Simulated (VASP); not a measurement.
Runs of VASP 6.6.1 on EuO. The structure is cubic, space group Fm-3m (No. 225). The conventional cell has a = 5.144 Å, b = 5.144 Å, c = 5.144 Å, α = 90.00°, β = 90.00°, γ = 90.00°. Around Eu (site symmetry m-3m) lie 6 O at 2.57 Å. Around O (site symmetry m-3m) lie 6 Eu at 2.57 Å. 

| task | level | U | cell | k mesh | cutoff (eV) | smearing | gap on the mesh (eV) | pressure (GPa) | moment (μB) |
| --- | --- | --- | --- | --- | --- | --- | --- | --- | --- |
| single point | PBE | - | Fm-3m, 17.01 Å³/atom | 12 × 12 × 12 | 600 | methfessel-paxton 0.1 eV | none | (a) | 6.97 |
| band structure | PBE+U | Eu f U = 6.0 eV | Fm-3m, 17.26 Å³/atom | 10 × 10 × 10 | 520 | gaussian 0.03 eV | 0.04 | 0.0 | 7.00 |
| relaxation of cell and atoms | PBE+U | Eu f U = 6.0 eV | relaxed | 10 × 10 × 10 | 600 | gaussian 0.03 eV | 0.04 | 0.0 | 7.00 |
| relaxation of cell and atoms | PBE | - | relaxed | 12 × 12 × 12 | 600 | methfessel-paxton 0.1 eV | none | 0.0 | 6.96 |

Alike in all rows: potentials or basis VASP PAW PBE potentials, release 64 (Eu, O); spin collinear, ferromagnetic start.

Task: Fill in the values left out.

Result: (a) -4.4.

Caveats: spin-orbit coupling is left out, which moves the levels of the heavy elements; a cell with one magnetic atom can't hold antiferromagnetic order, which such compounds often take; without U or exact exchange the f levels are misplaced, which can close gaps and shift moments and volumes (some runs); the relaxation stopped at its first step, so nothing moved (some runs).

A k mesh can miss the band edges, and the runs leave out spin-orbit coupling on Eu.

A gap of «none» marks a metal or a gap under the smearing width.

Wall-clock times with 2 atoms in the input: PBE single point, 2 min; PBE+U cell relaxation, 2.1 min; PBE+U band structure, 2.3 min; PBE cell relaxation, 2.4 min. They ran on one MPI rank of Intel Xeon 6975P-C (Granite Rapids) or Intel Xeon Platinum 8488C (Sapphire Rapids). Launch command: `mpirun -np 1 vasp_std > vasp.out`. The times give a sense of scale, and aren't a controlled comparison. The hosts were shared with other jobs.
